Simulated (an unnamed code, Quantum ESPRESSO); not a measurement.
# AgAu: programs and potentials compared

```
CELL_PARAMETERS angstrom
1.45759 0.84154 4.73064
-1.45759 0.84154 4.73064
0.00000 -1.68308 4.73064
ATOMIC_POSITIONS crystal
Au 0.50000 0.50000 0.50000
Ag 0.00000 0.00000 0.00000
```

The cell comes from a database or a generator and needn't be the stable form of this composition.

Alike in all runs: task band structure; functional PBEsol; k mesh 11 × 11 × 11; occupations fermi-dirac, width 0.05 eV; no spin polarisation; no spin-orbit coupling. Pressure is positive in compression and, in plane waves, holds the error of the finite cutoff.

| program and potentials | plane-wave cutoff (eV) | notes | pressure (GPa) |
| --- | --- | --- | --- |
| Quantum ESPRESSO, GBRV 1.5 PBEsol | 762 | 15 valence electrons an atom on average | -5.08 |
| Quantum ESPRESSO, PseudoDojo 0.4.1 SR PBEsol standard | 1116 | 19 valence electrons an atom on average | -4.96 |
| unnamed code, all-electron LAPW, scalar-relativistic | - | - | -4.76 |

The pressure spans -5.08 (Quantum ESPRESSO, GBRV 1.5 PBEsol) to -4.76 GPa (unnamed code, all-electron LAPW, scalar-relativistic), with all-electron results at -4.76.

Differences between rows come from potentials, basis sets and numerical settings, since the functional is the same but for its coding. Runs on potential files found faulty are left out.

Wall-clock times with 2 atoms in the input: PBEsol band structure in the unnamed code, 2 min on one thread of Intel Xeon at 2.5 GHz (Skylake/Cascade Lake). Time covers all that its run computed. The hosts were shared with other jobs. The unnamed code was a development build. The version of Quantum ESPRESSO was 7.5.
